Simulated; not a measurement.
Here is a calculation.

File input.yaml:

```yaml
crystal:
  lattice:
    - [0.0, 3.08, 3.08]
    - [3.08, 0.0, 3.08]
    - [3.08, 3.08, 0.0]
  atoms:
    - { symbol: Te, position: [0.5, 0.5, 0.5] }
    - { symbol: In, position: [0.0, 0.0, 0.0] }
kpoints:
  mp_grid: { grid: [6, 6, 6] }
scf:
  occupations: { method: fermi_dirac, width: 0.05 }
hamiltonian:
  xc: hse06
  pseudopotentials: { kind: all_electron, datasets: crystal }
output:
  forces: true
  stress: true
```

Potentials or basis: all-electron PAW datasets made for the crystal.

Command:

```sh
$ dft run input.yaml --threads 2 --pin off --max-ram 8192MiB --backend cpu --events-out ev --progress --plain --runs-dir out
```

**Question.** Predict the band gap on the k mesh.

**Answer.** None (metal or under the smearing width).

**Question.** What does it give for the pressure?

**Answer.** 1.3 GPa.

 Spin-orbit coupling is left out, which matters for the levels of Te.

Run time: the HSE06 single point behind this (2 atoms in its input) needed 85 s on 2 threads of AMD EPYC 7R13 (Zen 3), with a peak memory of 0.99 GiB. The host was shared, so the time is rough. The program was a development build.
